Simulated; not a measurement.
Input file:

```yaml
crystal:
  lattice:
    - [2.4195652229, 0.0, 0.0]
    - [0.0, 2.4195652229, 0.0]
    - [0.0, 0.0, 2.4196217563]
  atoms:
    - { symbol: P, position: [0.0, 0.0, 0.0] }
basis:
  ecutwfc: 420
kpoints:
  mp_grid: { grid: [18, 18, 18] }
hamiltonian:
  xc: pbesol
scf:
  occupations: { method: gaussian, width: 0.1 }
output:
  forces: true
  stress: true
  eigenvalues: true
relax:
  adjacent_minimum: "off"
  f_tol: 0.005
  max_steps: 80
  cell: { stress_tol: 0.05 }
```

Launched with
```bash
dft run input.yaml --threads 1 --pin off --max-ram 2560MiB --backend cpu --events-out ev --progress --plain --runs-dir out
```

Level of theory: DFT PBEsol, scalar-relativistic, plane waves, PAW.

From the run's log, abridged (final results; tables in files aren't shown):

```
SCF 4 converged in 3 iterations: F = -740.052613 eV  dr2 = 1.17e-12
SCF converged after 3 iterations
Free energy (F): -740.052613 eV
Harris-Foulkes:  -740.052613 eV  (|F-HF|=0.00e0)
Internal energy: -740.050505 eV  (E = F + TS)
E sigma→0 (E₀):  -740.051559 eV
Entropy (-TS):   -0.002108 eV (-2.108 meV/atom)
Fermi energy:    11.263519 eV
--- Per-component energies (eV) ---
  E_band       = 22.561005
  E_kinetic    = 72.067108
  E_local      = -24.096306  (includes V_loc(G=0)·N_el)
  E_nonlocal   = 33.476448
  E_hartree    = 5.375019
  E_xc         = -62.027845
  E_vxc        = -62.087191  (∫ρ·V_xc dr)
  E_paw        = -553.998109  (= ΣΔE_a)
  E_vpaw       = -7.549091  (= ΣTr[D̂ρ^β])
  E_aug_tail   = 0.000003  (compensation charges beyond the density's cutoff)
  E_ewald      = -210.892918
  E_core_change = 0.046096  (= ΣΔE_core)
  E_smearing   = -0.002108  (= −TS)
--- Forces (eV/Å), atoms counted from 1 ---
  atom   1  P      0.00000000     0.00000000     0.00000000
--- Stress (GPa, compression-positive) ---
        0.001830       0.000000       0.000000
        0.000000       0.001830       0.000000
        0.000000       0.000000       0.000693
  P = ⅓ Tr σ = 0.0015 GPa (0.015 kbar)
--- Band table (eV; the first three rows and the last of 550) ---
  k-point 0: bands = ["-5.4127", "16.4968", "16.4972", "16.4972", "18.0407", "18.0408", "25.7161"]
  k-point 1: bands = ["-5.3408", "15.0443", "16.5541", "16.5541", "18.0975", "19.3970", "25.9642"]
  k-point 2: bands = ["-5.1256", "13.0286", "16.7234", "16.7234", "18.2654", "21.0752", "26.7428"]
  k-point 549: bands = ["9.1589", "9.1589", "9.1591", "10.0058", "15.8471", "15.8473", "15.8473"]
--- Relaxed structure (3 steps of the walk, 3 accepted, 1 SCFs on fresh bases) ---
  F+E_penalty+E_count = -740.05261250 eV   max|allowed force component| = 0.000e0 eV/Å   (the final SCF, on the basis selected at the relaxed cell)
  cell:  # Å, volume = 14.2008 Å³
    - [2.42160531, 0.0, 0.0]
    - [0.0, 2.42160531, 0.0]
    - [0.0, 0.0, 2.42162751]
  atoms:
    - { symbol: P, position: [0.0, 0.0, 0.0] }
```

The relaxation met its thresholds.

The run took 9.8 s on 1 thread of Intel(R) Xeon(R) 6975P-C (Granite Rapids), with other jobs on the host, peak memory 0.41 GiB.